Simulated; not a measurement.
**Stress against strain in CdTe**

```yaml
crystal:
  lattice:
    - [4.63327, 0.00000, 0.00000]
    - [-2.31663, 4.01253, 0.00000]
    - [0.00000, 0.00000, 7.60243]
  atoms:
    - { symbol: Cd, position: [0.33333, 0.66667, 0.00036] }
    - { symbol: Cd, position: [0.66667, 0.33333, 0.50036] }
    - { symbol: Te, position: [0.33333, 0.66667, 0.37464] }
    - { symbol: Te, position: [0.66667, 0.33333, 0.87464] }
```

Atoms are numbered in the order listed.

The cell is the one relaxed in the Materials Project (mp-12779), not relaxed further here; entries there can be hypothetical.

No spin–orbit coupling, which matters for the heavy atoms here.

The calculation used an electronic-structure code, DFT, PBE, all-electron LAPW, scalar-relativistic.

Sampling and basis: a Γ-centred 8×8×4 k mesh, Fermi–Dirac smearing of 0.01 eV, basis error target 0.5 meV/atom, no spin polarisation.

The strain is applied along the Cartesian axes of the cell as listed (γ is the engineering shear, twice εxy = εyz = εzx). Fractional coordinates are held (clamped ions).

σ is the change of stress from the unstrained cell, whose pressure is 0.98 GPa (positive in compression); in σ tension is positive, so slopes are stress–strain coefficients at that pressure.

Only quantities that a quadratic follows smoothly over the whole series are listed; rougher ones are left out.

```tsv
γ	σxy (GPa)	σyz (GPa)
-0.0300	-0.82	-0.51
-0.0200	-0.54	-0.34
-0.0100	-0.27	-0.17
0.0000	0.00	0.00
0.0100	0.26	0.16
0.0300	0.78	0.48
```

Task: Fit the series and read off the stiffness at zero strain.

Result: Least-squares fits y = p0 + p1 x + p2 x² to the rows give σxy (GPa): p1 = 26.6, p2 = -20; σyz (GPa): p1 = 16.5, p2 = -14.

Task: One run, at γ = 0.0200, is withheld. Predict its row.

Result: The fits give 0.52, 0.32; the run gave 0.53, 0.33.

Time and hardware: 7 timed runs behind this (inputs of 4 atoms) took 3.1 to 11 min of wall time each (median 6.2 min), on one thread of Intel Xeon Platinum 8259CL (Skylake/Cascade Lake) or Intel Xeon Platinum 8488C (Sapphire Rapids), where recorded. Launch command of the longest: `dft run input.yaml --threads 1 --pin off --max-ram 4096MiB --backend cpu --events-out ev --progress --plain --runs-dir out`. Some hosts were shared, so the times are rough. The program was a development build.
